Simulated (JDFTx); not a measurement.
# RbBr (Fm-3m) in JDFTx: notebook

One crystal, RbBr, is run at these levels: LDA; tasks: equation of state.

Everything below comes from runs of JDFTx 1.7.0 (patched build). Logs are shortened: lines on timing, memory, paths and dates and some standing lists are left out, and cuts for length are marked. The log counts tension as positive stress, the text compression.

**1. Starting point**

It takes space group Fm-3m (No. 225, cubic). Conventional cell: a = 6.854 Å, b = 6.854 Å, c = 6.854 Å, α = 90.00°, β = 90.00°, γ = 90.00°. Around Rb (site symmetry m-3m) lie 6 Br at 3.43 Å. Br (site symmetry m-3m) is surrounded by 6 Rb at 3.43 Å.

**2. Equation of state, LDA, 37.83 Å³/atom (volume scaled by 0.94)**

Input file RbBr.in:

```
lattice \
    0.0000000000     3.3570415946     3.3570415946 \
    3.3570415946     0.0000000000     3.3570415946 \
    3.3570415946     3.3570415946     0.0000000000
latt-scale 1.889726124626 1.889726124626 1.889726124626
coords-type Lattice
ion Rb     0.0000000000     0.0000000000     0.0000000000 1
ion Br     0.5000000000     0.5000000000     0.5000000000 1

ion-species pseudo/Rb.upf
ion-species pseudo/Br.upf
elec-cutoff 22 176
elec-ex-corr lda-PW
kpoint-folding 7 7 7
elec-smearing Fermi 0.0018374661
elec-n-bands 14
electronic-SCF nIterations 100 energyDiffThreshold 1e-09
electronic-minimize nIterations 30 energyDiffThreshold 1e-7
forces-output-coords Cartesian

dump-name run.$VAR
dump End Ecomponents EigStats BandEigs Kpoints Forces Stress
```

Potentials or basis: PseudoDojo-SR-LDA-0.4.1-standard.

The run is started by

```sh
$ jdftx -c 1 -i RbBr.in -o RbBr.out
```

Output:

```text
*************** JDFTx 1.7.0 (patched build) ***************

Input parsed successfully to the following command list (including defaults):
[... the input with its defaults ...]

---------- Setting up symmetries ----------

Found 48 point-group symmetries of the bravais lattice
Found 48 space-group symmetries with basis
Applied RMS atom displacement 0 bohrs to make symmetries exact.

---------- Initializing the Grid ----------
R =
[            0      6.34389      6.34389  ]
[      6.34389            0      6.34389  ]
[      6.34389      6.34389            0  ]
unit cell volume = 510.619
G =
[  -0.495216   0.495216   0.495216  ]
[   0.495216  -0.495216   0.495216  ]
[   0.495216   0.495216  -0.495216  ]
Minimum fftbox size, Smin = [  56  56  56  ]
Chosen fftbox size, S = [  56  56  56  ]

---------- Initializing tighter grid for wavefunction operations ----------
R =
[            0      6.34389      6.34389  ]
[      6.34389            0      6.34389  ]
[      6.34389      6.34389            0  ]
unit cell volume = 510.619
G =
[  -0.495216   0.495216   0.495216  ]
[   0.495216  -0.495216   0.495216  ]
[   0.495216   0.495216  -0.495216  ]
Minimum fftbox size, Smin = [  40  40  40  ]
Chosen fftbox size, S = [  40  40  40  ]

---------- Exchange Correlation functional ----------
Initalized Slater LDA exchange.
Initalized Perdew-Wang LDA correlation.

---------- Setting up pseudopotentials ----------
Width of ionic core gaussian charges (only for fluid interactions / plotting) set to 0

Reading pseudopotential file 'pseudo/Rb.upf':
  'Rb' pseudopotential, 'SLA  PW   NOGX NOGC' functional
  Generated using ONCVPSP code by D. R. Hamann
  9 valence electrons, 3 orbitals, 6 projectors, 1001 radial grid points, with lMax = 2
    4S    l: 0   occupation:  2.0   eigenvalue: -1.174891
    4P    l: 1   occupation:  6.0   eigenvalue: -0.589196
    5S    l: 0   occupation:  1.0   eigenvalue: -0.086836
  WARNING: large normalization error in atomic orbital 2s (integral: 0.980017).
  Core radius for overlap checks: 1.88 bohrs.

Reading pseudopotential file 'pseudo/Br.upf':
  'Br' pseudopotential, 'SLA  PW   NOGX NOGC' functional
  Generated using ONCVPSP code by D. R. Hamann
  7 valence electrons, 2 orbitals, 6 projectors, 1001 radial grid points, with lMax = 2
    4S    l: 0   occupation:  2.0   eigenvalue: -0.746748
    4P    l: 1   occupation:  5.0   eigenvalue: -0.294086
  Core radius for overlap checks: 1.88 bohrs.

Initialized 2 species with 2 total atoms.

Folded 1 k-points by 7x7x7 to 343 k-points.

---------- Setting up k-points, bands, fillings ----------
Reduced to 20 k-points under symmetry.
Computing the number of bands and number of electrons
Calculating initial fillings.
nElectrons:  16.000000   nBands: 14   nStates: 20

----- Setting up reduced wavefunction bases (one per k-point) -----
average nbasis = 2516.085 , ideal nbasis = 2516.661

---------- Setting up ewald sum ----------
Optimum gaussian width for ewald sums = 2.881285 bohr.
Real space sum over 1331 unit cells with max indices [  5  5  5  ]
Reciprocal space sum over 2197 terms with max indices [  6  6  6  ]

---------- Allocating electronic variables ----------
Initializing wave functions:  linear combination of atomic orbitals
Note: number of bands (14) exceeds available atomic orbitals (9)
Rb pseudo-atom occupations:   s ( 2 1 )  p ( 6 )
Br pseudo-atom occupations:   s ( 2 )  p ( 5 )
	FillingsUpdate:  mu: +0.178450036  nElectrons: 16.000000
LCAOMinimize: Iter:   0  F: -38.1228054258758178  |grad|_K:  2.670e-03  alpha:  1.000e+00
	FillingsUpdate:  mu: +0.172605164  nElectrons: 16.000000
LCAOMinimize: Iter:   1  F: -38.1335006908809291  |grad|_K:  3.185e-05  alpha:  6.883e-01  linmin:  1.211e-01  cgtest: -4.204e-01
	FillingsUpdate:  mu: +0.172572639  nElectrons: 16.000000
LCAOMinimize: Iter:   2  F: -38.1335020259719428  |grad|_K:  1.666e-05  alpha:  8.301e-01  linmin:  5.899e-04  cgtest:  4.890e-01
	FillingsUpdate:  mu: +0.172602554  nElectrons: 16.000000
LCAOMinimize: Iter:   3  F: -38.1335023842268086  |grad|_K:  5.592e-07  alpha:  6.584e-01  linmin: -2.365e-03  cgtest:  2.480e-03
	FillingsUpdate:  mu: +0.172602263  nElectrons: 16.000000
LCAOMinimize: Iter:   4  F: -38.1335023848266630  |grad|_K:  2.576e-08  alpha:  9.789e-01  linmin:  1.094e-03  cgtest: -6.961e-03
LCAOMinimize: Converged (|Delta F|<1.000000e-06 for 2 iters).

-------- Electronic minimization -----------
Will mix electronic density at each iteration.
	FillingsUpdate:  mu: +0.172602263  nElectrons: 16.000000
	FillingsUpdate:  mu: +0.155044889  nElectrons: 16.000000
SCF: Cycle:  0   F: -38.150987508113111   dF: -1.749e-02   |Residual|: 7.886e-02   |deigs|: 1.693e-01
	FillingsUpdate:  mu: +0.153086673  nElectrons: 16.000000
SCF: Cycle:  1   F: -38.163194129606680   dF: -1.221e-02   |Residual|: 2.294e-02   |deigs|: 1.585e-02
	FillingsUpdate:  mu: +0.100000000  nElectrons: 16.000000
SCF: Cycle:  2   F: -38.164611424618919   dF: -1.417e-03   |Residual|: 5.575e-03   |deigs|: 5.644e-03
	FillingsUpdate:  mu: +0.100000000  nElectrons: 16.000000
SCF: Cycle:  3   F: -38.164625282313089   dF: -1.386e-05   |Residual|: 7.771e-04   |deigs|: 8.558e-04
	FillingsUpdate:  mu: +0.100000000  nElectrons: 16.000000
SCF: Cycle:  4   F: -38.164626901146413   dF: -1.619e-06   |Residual|: 3.785e-04   |deigs|: 3.136e-04
	FillingsUpdate:  mu: +0.100000000  nElectrons: 16.000000
SCF: Cycle:  5   F: -38.164627230600814   dF: -3.295e-07   |Residual|: 6.211e-05   |deigs|: 2.290e-04
	FillingsUpdate:  mu: +0.100000000  nElectrons: 16.000000
SCF: Cycle:  6   F: -38.164627339422786   dF: -1.088e-07   |Residual|: 2.221e-05   |deigs|: 3.766e-04
	FillingsUpdate:  mu: +0.100000000  nElectrons: 16.000000
SCF: Cycle:  7   F: -38.164627370805967   dF: -3.138e-08   |Residual|: 8.085e-06   |deigs|: 1.755e-04
	FillingsUpdate:  mu: +0.100000000  nElectrons: 16.000000
SCF: Cycle:  8   F: -38.164627383669284   dF: -1.286e-08   |Residual|: 3.522e-06   |deigs|: 2.202e-04
	FillingsUpdate:  mu: +0.100000000  nElectrons: 16.000000
SCF: Cycle:  9   F: -38.164627387158959   dF: -3.490e-09   |Residual|: 9.601e-07   |deigs|: 1.456e-04
	FillingsUpdate:  mu: +0.100000000  nElectrons: 16.000000
SCF: Cycle: 10   F: -38.164627388880334   dF: -1.721e-09   |Residual|: 1.169e-06   |deigs|: 1.579e-04
	FillingsUpdate:  mu: +0.100000000  nElectrons: 16.000000
SCF: Cycle: 11   F: -38.164627389230908   dF: -3.506e-10   |Residual|: 2.716e-07   |deigs|: 8.991e-05
	FillingsUpdate:  mu: +0.100000000  nElectrons: 16.000000
SCF: Cycle: 12   F: -38.164627389443240   dF: -2.123e-10   |Residual|: 3.576e-07   |deigs|: 1.680e-04
SCF: Converged (|Delta E|<1.000000e-09 for 2 iters).

Setting wave functions to eigenvectors of Hamiltonian

# Stress tensor in Cartesian coordinates [Eh/a0^3]:
[  1.38265e-05            0            0  ]
[            0  1.38265e-05            0  ]
[            0            0  1.38265e-05  ]

# Ionic positions in lattice coordinates:
ion Rb   0.000000000000000   0.000000000000000   0.000000000000000 1
ion Br   0.500000000000000   0.500000000000000   0.500000000000000 1

# Forces in Cartesian coordinates:
force Rb   0.000000000000000  -0.000000000000000   0.000000000000000 1
force Br   0.000000000000000   0.000000000000000  -0.000000000000000 1

# Energy components:
   Eewald =      -28.8994018371710943
       EH =        7.0431623486101955
     Eloc =      -21.7363908463555546
      Enl =        1.1054350836092408
      Exc =      -12.2367712990479056
 Exc_core =        4.8555589467208602
       KE =       11.7037802141910348
-------------------------------------
     Etot =      -38.1646273894432184
       TS =        0.0000000000000224
-------------------------------------
        F =      -38.1646273894432397

IonicMinimize: Iter:   0  F: -38.164627389443240  |grad|_K:       -nan
IonicMinimize: None of the convergence criteria satisfied after 0 iterations.

#--- Lowdin population analysis ---
# oxidation-state Rb +0.717
# oxidation-state Br -0.655

Dumping 'run.eigStats' ...
	eMin: -0.838631 at state 0 ( [ +0.000000 +0.000000 +0.000000 ] spin 0 )
	HOMO: +0.051964 at state 0 ( [ +0.000000 +0.000000 +0.000000 ] spin 0 )
	mu  : +0.100000
	LUMO: +0.202755 at state 0 ( [ +0.000000 +0.000000 +0.000000 ] spin 0 )
	eMax: +0.467500 at state 13 ( [ +0.000000 +0.285714 -0.285714 ] spin 0 )
	HOMO-LUMO gap: +0.150792
	Optical gap  : +0.150792 at state 0 ( [ +0.000000 +0.000000 +0.000000 ] spin 0 )
Done!
[note: mu as printed may lie anywhere between the filled and the empty levels]
```

Run time: 25 s. Hardware: 1 thread of Intel Xeon Platinum 8488C (Sapphire Rapids), shared host; peak memory 0.1 GiB.

Results:

| Quantity | Value |
| --- | --- |
| Free energy | -1038.5124 eV |
| Pressure | -0.4 GPa |
| Band gap on the k mesh | 4.10 eV, direct |
| Loewdin charges | Rb +0.72; Br -0.66 e |

**3. Equation of state, LDA, 38.64 Å³/atom (volume scaled by 0.96)**

Edit RbBr.in of step 2 so:

```diff
@@ -1,5 +1,5 @@
 lattice \
-    0.0000000000     3.3570415946     3.3570415946 \
-    3.3570415946     0.0000000000     3.3570415946 \
-    3.3570415946     3.3570415946     0.0000000000
+    0.0000000000     3.3806835115     3.3806835115 \
+    3.3806835115     0.0000000000     3.3806835115 \
+    3.3806835115     3.3806835115     0.0000000000
 latt-scale 1.889726124626 1.889726124626 1.889726124626
```

Potentials or basis: PseudoDojo-SR-LDA-0.4.1-standard.

The run is started by

```sh
$ jdftx -c 1 -i RbBr.in -o RbBr.out
```

It took 25 s on 1 thread of Intel Xeon Platinum 8488C (Sapphire Rapids), shared host; peak memory 0.1 GiB.

The run converged. Its results:

```
Free energy            : -1038.5071 eV
Pressure               : -0.7 GPa
Band gap on the k mesh : 4.05 eV, direct
Loewdin charges        : Rb +0.72; Br -0.66 e
```

**4. Equation of state, LDA, 39.44 Å³/atom (volume scaled by 0.98)**

Edit RbBr.in of step 3 so:

```diff
@@ -1,5 +1,5 @@
 lattice \
-    0.0000000000     3.3806835115     3.3806835115 \
-    3.3806835115     0.0000000000     3.3806835115 \
-    3.3806835115     3.3806835115     0.0000000000
+    0.0000000000     3.4039993070     3.4039993070 \
+    3.4039993070     0.0000000000     3.4039993070 \
+    3.4039993070     3.4039993070     0.0000000000
 latt-scale 1.889726124626 1.889726124626 1.889726124626
```

The run is started by

```sh
$ jdftx -c 1 -i RbBr.in -o RbBr.out
```

Wall time 25 s (1 thread of Intel Xeon Platinum 8488C (Sapphire Rapids), shared host); peak memory 0.1 GiB.

The run converged. Its results:

| Item | Value |
| --- | --- |
| Free energy | -1038.4986 eV |
| Pressure | -1.0 GPa |
| Band gap on the k mesh | 4.00 eV, direct |
| Loewdin charges | Rb +0.72; Br -0.66 e |

**5. Equation of state, LDA, 40.25 Å³/atom**

Edit RbBr.in of step 4 so:

```diff
@@ -1,5 +1,5 @@
 lattice \
-    0.0000000000     3.4039993070     3.4039993070 \
-    3.4039993070     0.0000000000     3.4039993070 \
-    3.4039993070     3.4039993070     0.0000000000
+    0.0000000000     3.4270000000     3.4270000000 \
+    3.4270000000     0.0000000000     3.4270000000 \
+    3.4270000000     3.4270000000     0.0000000000
 latt-scale 1.889726124626 1.889726124626 1.889726124626
```

The run is started by

```sh
$ jdftx -c 1 -i RbBr.in -o RbBr.out
```

Wall time 25 s (1 thread of Intel Xeon Platinum 8488C (Sapphire Rapids), shared host); peak memory 0.1 GiB.

It converged, with:

```yaml
Free_energy: -1038.4875 eV
Pressure: -1.3 GPa
Band_gap_on_the_k_mesh: 3.95 eV, direct
Loewdin_charges: Rb +0.72; Br -0.66 e
```

**6. Equation of state, LDA, 41.05 Å³/atom (volume scaled by 1.02)**

Edit RbBr.in of step 5 so:

```diff
@@ -1,5 +1,5 @@
 lattice \
-    0.0000000000     3.4270000000     3.4270000000 \
-    3.4270000000     0.0000000000     3.4270000000 \
-    3.4270000000     3.4270000000     0.0000000000
+    0.0000000000     3.4496960257     3.4496960257 \
+    3.4496960257     0.0000000000     3.4496960257 \
+    3.4496960257     3.4496960257     0.0000000000
 latt-scale 1.889726124626 1.889726124626 1.889726124626
```

Potentials or basis: PseudoDojo-SR-LDA-0.4.1-standard.

The run is started by

```sh
$ jdftx -c 1 -i RbBr.in -o RbBr.out
```

Wall time 26 s (1 thread of Intel Xeon Platinum 8488C (Sapphire Rapids), shared host); peak memory 0.1 GiB.

It converged, with:

```
Free energy            : -1038.4740 eV
Pressure               : -1.5 GPa
Band gap on the k mesh : 3.90 eV, direct
Loewdin charges        : Rb +0.72; Br -0.66 e
```

Caveat: an odd mesh through Γ misses points on the zone boundary, where band edges often lie.

**7. Equation of state, LDA, 41.86 Å³/atom (volume scaled by 1.04)**

Edit RbBr.in of step 6 so:

```diff
@@ -1,5 +1,5 @@
 lattice \
-    0.0000000000     3.4496960257     3.4496960257 \
-    3.4496960257     0.0000000000     3.4496960257 \
-    3.4496960257     3.4496960257     0.0000000000
+    0.0000000000     3.4720972769     3.4720972769 \
+    3.4720972769     0.0000000000     3.4720972769 \
+    3.4720972769     3.4720972769     0.0000000000
 latt-scale 1.889726124626 1.889726124626 1.889726124626
```

The run is started by

```sh
$ jdftx -c 1 -i RbBr.in -o RbBr.out
```

It took 26 s on 1 thread of Intel Xeon Platinum 8488C (Sapphire Rapids), shared host; peak memory 0.1 GiB.

The run converged. Its results:

- Free energy: -1038.4584 eV
- Pressure: -1.7 GPa
- Band gap on the k mesh: 3.86 eV, direct
- Loewdin charges: Rb +0.72; Br -0.67 e

Caveat: an odd mesh through Γ misses points on the zone boundary, where band edges often lie.

**8. Equation of state, LDA, 42.66 Å³/atom (volume scaled by 1.06)**

Edit RbBr.in of step 7 so:

```diff
@@ -1,5 +1,5 @@
 lattice \
-    0.0000000000     3.4720972769     3.4720972769 \
-    3.4720972769     0.0000000000     3.4720972769 \
-    3.4720972769     3.4720972769     0.0000000000
+    0.0000000000     3.4942131424     3.4942131424 \
+    3.4942131424     0.0000000000     3.4942131424 \
+    3.4942131424     3.4942131424     0.0000000000
 latt-scale 1.889726124626 1.889726124626 1.889726124626
```

The run is started by

```sh
$ jdftx -c 1 -i RbBr.in -o RbBr.out
```

It took 26 s on 1 thread of Intel Xeon Platinum 8488C (Sapphire Rapids), shared host; peak memory 0.1 GiB.

It converged, with:

* Free energy: -1038.4411 eV
* Pressure: -1.8 GPa
* Band gap on the k mesh: 3.82 eV, direct
* Loewdin charges: Rb +0.72; Br -0.67 e

Caveat: an odd mesh through Γ misses points on the zone boundary, where band edges often lie.

**9. Equation of state, LDA**

Potentials or basis: PseudoDojo-SR-LDA-0.4.1-standard.

This step only gathers the single runs of the series.

Results:

* Equilibrium volume: 37.06 Å³/atom (rough: see the caveat)
* Bulk modulus: 18.5 GPa (rough)

Energy against volume, from the lowest point:
```csv
volume (Å³/atom),energy (meV/atom)
37.833,0.00
38.638,2.67
39.443,6.90
40.248,12.47
41.053,19.23
41.858,27.00
42.663,35.67
```

Caveat: the minimum lies near or beyond the end of the volumes run.
